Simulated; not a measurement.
Here is a calculation.

File input.yaml:

```yaml
crystal:
  lattice:
    - [-2.0076021864, 2.0076021864, 5.3458867283]
    - [2.0076021864, -2.0076021864, 5.3458867283]
    - [2.0076021864, 2.0076021864, -5.3458867283]
  atoms:
    - { symbol: Zr, position: [0.75, 0.25, 0.5] }
    - { symbol: Zr, position: [0.0, 0.0, 0.0] }
    - { symbol: O, position: [0.54839247, 0.04839247, 0.5] }
    - { symbol: O, position: [0.95160753, 0.45160753, 0.5] }
    - { symbol: O, position: [0.20160753, 0.20160753, 0.0] }
    - { symbol: O, position: [0.79839247, 0.79839247, 0.0] }
hamiltonian:
  xc: pbe
  pseudopotentials: { kind: paw }
kpoints:
  mp_grid: { grid: [9, 9, 9] }
scf:
  occupations: { method: fermi_dirac, width: 0.05 }
output:
  forces: true
  stress: true
  eigenvalues: true
relax:
  f_tol: 0.01
  max_steps: 40
  cell: { stress_tol: 0.05 }
```

Potentials or basis: built-in PAW.

Run with:

```console
$ dft run input.yaml --threads 2 --pin off --max-ram 5632MiB --backend cpu --events-out ev --progress --plain --runs-dir out
```

Question: Estimate the band gap on the k mesh.

Answer: 3.91 eV, indirect (least direct gap 4.12 eV).

Question: Estimate the relaxed volume.

Answer: 14.57 Å³/atom.

Question: What does it give for the relaxed cell?

Answer: a = 6.089 Å, b = 6.089 Å, c = 6.089 Å, α = 141.34°, β = 141.34°, γ = 55.83°.

Question: What does it give for the space group after relaxing (to 0.05 Å)?

Answer: I4_1/amd (No. 141).

Final structure:
```
CELL_PARAMETERS angstrom
-2.01559 2.01559 5.38025
2.01559 -2.01559 5.38025
2.01559 2.01559 -5.38025
ATOMIC_POSITIONS crystal
Zr 0.75000 0.25000 0.50000
Zr 0.00000 0.00000 0.00000
O 0.54882 0.04882 0.50000
O 0.95118 0.45118 0.50000
O 0.20118 0.20118 0.00000
O 0.79882 0.79882 0.00000
```

Caveat: odd divisions of the mesh miss points on the zone boundary, where band edges often lie, so the gap on the mesh can be too wide; the plane-wave basis is chosen anew once the cell has moved, so the energies of steps on either side of that aren't comparable; the pressure holds a Pulay correction of +0.6 GPa for the finite cutoff. A k mesh can miss the band edges.
